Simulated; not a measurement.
Input for the program (plane-wave DFT, PAW):

```yaml
crystal:
  lattice:
    - [0.0, 2.759059125, 2.759059125]
    - [2.759059125, 0.0, 2.759059125]
    - [2.759059125, 2.759059125, 0.0]
  atoms:
    - { symbol: P, position: [0.0, 0.0, 0.0] }
    - { symbol: Ir, position: [0.25, 0.25, 0.25] }
    - { symbol: Ir, position: [0.75, 0.75, 0.75] }
basis:
  ecutwfc: 420
kpoints:
  mp_grid: { grid: [12, 12, 12] }
hamiltonian:
  xc: pbe
scf:
  occupations: { method: gaussian, width: 0.1 }
output:
  forces: true
  stress: true
  eigenvalues: true
```

It can be run as
```bash
dft run input.yaml --threads 1 --pin off --backend cpu --events-out ev --progress --plain --runs-dir out  # memory cap (--max-ram) not shown
```

Level of theory: DFT PBE, scalar-relativistic, plane waves, PAW.

Abridged output (final results; tables in files aren't shown):

```
SCF 1 converged in 6 iterations: F = -24627.447225 eV  dr2 = 2.08e-8
SCF converged after 6 iterations
Free energy (F): -24627.447225 eV
Harris-Foulkes:  -24627.447225 eV  (|F-HF|=3.12e-9)
Internal energy: -24627.442719 eV  (E = F + TS)
E sigma→0 (E₀):  -24627.444972 eV
Entropy (-TS):   -0.004505 eV (-1.502 meV/atom)
Fermi energy:    21.001472 eV
--- Per-component energies (eV) ---
  E_band       = -250.105148
  E_kinetic    = 1332.152473
  E_local      = -2845.989540  (includes V_loc(G=0)·N_el)
  E_nonlocal   = 177.289447
  E_hartree    = 1113.514488
  E_xc         = -602.337177
  E_vxc        = -667.575719  (∫ρ·V_xc dr)
  E_paw        = -19017.260482  (= ΣΔE_a)
  E_vpaw       = -473.015820  (= ΣTr[D̂ρ^β])
  E_aug_tail   = 0.000133  (compensation charges beyond the density's cutoff)
  E_ewald      = -4784.812061
  E_smearing   = -0.004505  (= −TS)
--- Forces (eV/Å), atoms counted from 1 ---
  atom   1  P      0.00000000     0.00000000     0.00000000
  atom   2  Ir     0.00000000     0.00000000     0.00000000
  atom   3  Ir     0.00000000     0.00000000     0.00000000
--- Stress (GPa, compression-positive) ---
       11.098910       0.000000       0.000000
        0.000000      11.098910       0.000000
        0.000000       0.000000      11.098910
  P = ⅓ Tr σ = 11.0989 GPa (110.989 kbar)
--- Band table (eV; the first three rows and the last of 72) ---
  k-point 0: bands = ["-71.2129", "-71.1586", "-28.2968", "-28.2968", "-28.2968", "-28.0040", "-28.0040", "-28.0040", "6.3956", "13.2815", "13.2815", "13.2815", "14.9542", "14.9542", "20.4203", "20.4203", "20.4203", "21.4344", "22.6483", "22.6483", "25.4510", "25.4510", "25.4510", "25.9840"]
  k-point 1: bands = ["-71.2120", "-71.1595", "-28.2926", "-28.2920", "-28.2920", "-28.0100", "-28.0093", "-28.0093", "6.4861", "13.2449", "13.3419", "13.3419", "15.0333", "15.0333", "20.2246", "20.2977", "20.2977", "21.6640", "22.2638", "22.2638", "24.7135", "25.3569", "25.3569", "26.1193"]
  k-point 2: bands = ["-71.2092", "-71.1622", "-28.2804", "-28.2781", "-28.2781", "-28.0276", "-28.0246", "-28.0246", "6.7434", "13.1631", "13.5165", "13.5165", "15.2691", "15.2691", "19.7200", "19.9409", "19.9409", "21.4411", "21.4411", "22.2732", "23.1901", "25.3282", "25.3282", "26.4246"]
  k-point 71: bands = ["-71.1856", "-71.1856", "-28.3659", "-28.3592", "-28.1571", "-28.1571", "-27.9563", "-27.9529", "8.4494", "13.3351", "13.3351", "15.2913", "16.6014", "16.6014", "16.8711", "18.3929", "18.3929", "19.1664", "19.5731", "19.9509", "22.8487", "22.8487", "28.4087", "28.4087"]
```

The run converged.

Spin–orbit coupling is left out, which can shift energies with elements as heavy as these.

Run time: the PBE single point behind this (3 atoms in its input) took 2.2 s on one thread (processor not recorded). The program was a development build.
